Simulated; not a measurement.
YSb:

```
CELL_PARAMETERS angstrom
0.00000 3.09500 3.09500
3.09500 0.00000 3.09500
3.09500 3.09500 0.00000
ATOMIC_POSITIONS crystal
Sb 0.00000 0.00000 0.00000
Y 0.50000 0.50000 0.50000
```

- Program: an electronic-structure code
- Task: relaxation of cell and atoms
- Functional: RPBE
- Dispersion: D4
- Potentials or basis: all-electron LAPW, scalar-relativistic
- Basis error allowed: 0.001 eV/atom
- k mesh: 8 × 8 × 8
- Occupations: fermi-dirac, width 0.05 eV
- Spin: no spin polarisation

At the start: volume 29.65 Å³/atom.

**Question.** Where does the relaxation end?

**Answer.** Over 5 steps the energy falls by 4.9 meV/atom and the volume is 28.79 Å³/atom (-2.9 %); space group Fm-3m (No. 225, to 0.05 Å).

The path:
| step | energy change (eV) | largest force (eV/Å) | volume (Å³) |
| --- | --- | --- | --- |
| 1 | 0.0000 | 0.0000 | 59.29 |
| 2 | -0.0041 | 0.0000 | 56.31 |
| 3 | -0.0099 | 0.0000 | 57.62 |
| 4 | -0.0099 | 0.0000 | 57.57 |
| 5 | -0.0099 | 0.0000 | 57.57 |

Final structure:
```yaml
crystal:
  lattice:
    - [0.00000, 3.06473, 3.06473]
    - [3.06473, 0.00000, 3.06473]
    - [3.06473, 3.06473, 0.00000]
  atoms:
    - { symbol: Sb, position: [0.00000, 0.00000, 0.00000] }
    - { symbol: Y, position: [0.50000, 0.50000, 0.50000] }
```

The RPBE+D4 cell relaxation behind this (2 atoms in its input) took 19 s (wall time) on one thread of Intel Xeon Platinum 8488C (Sapphire Rapids), with a peak memory of 0.37 GiB. Launch command: `dft run input.yaml --threads 1 --pin off --max-ram 3072MiB --backend cpu --events-out ev --progress --plain --runs-dir out`. The host was shared with other jobs. The program was a development build.
